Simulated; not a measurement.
Here is a calculation.

The input input.yaml:

```yaml
crystal:
  lattice:
    - [2.798781865, 0.0, 0.0]
    - [-1.3993909325, 2.4238161948, 0.0]
    - [0.0, 0.0, 4.618273]
  atoms:
    - { symbol: Ni, position: [0.0, 0.0, 0.5], spin: 1.0 }
    - { symbol: O, position: [0.3333333333, 0.6666666667, 0.293961] }
    - { symbol: O, position: [0.6666666667, 0.3333333333, 0.706039] }
kpoints:
  mp_grid: { grid: [11, 11, 6] }
  band_path:
    path:
      - [0.0, 0.0, 0.0]
      - [0.5, 0.0, 0.0]
      - [0.3333333333, 0.3333333333, 0.0]
      - [0.0, 0.0, 0.0]
      - [0.0, 0.0, 0.5]
      - [0.5, 0.0, 0.5]
      - [0.3333333333, 0.3333333333, 0.5]
      - [0.0, 0.0, 0.5]
    npoints: 6
scf:
  occupations: { method: fermi_dirac, width: 0.05 }
hamiltonian:
  xc: r2scan
  pseudopotentials: { kind: all_electron, lapw: { basis_error: 0.002 } }
magnetization:
  spin_polarized: true
output:
  forces: true
  stress: true
  eigenvalues: true
```

Potentials or basis: all-electron LAPW, scalar-relativistic.

The run is started by

```sh
$ dft run input.yaml --threads 4 --pin off --max-ram 12288MiB --backend cpu --events-out ev --progress --plain --runs-dir out
```

Question: Estimate the absolute moment.

Answer: 0.00 μB per cell.

Question: Predict the net moment.

Answer: 0.00 μB per cell.

Question: Predict the pressure.

Answer: -5.2 GPa.

Stress tensor (GPa, compression positive):
```
-5.79  0.00  0.00
 0.00 -5.79  0.00
 0.00  0.00 -4.13
```

Caveat: the starting moments weren't kept.

The r2SCAN band structure behind this (3 atoms in its input) needed 35 s of wall time on 4 threads of Arm Neoverse V2, with a peak memory of 0.8 GiB. The host was shared, so the time is rough. The program was a development build.
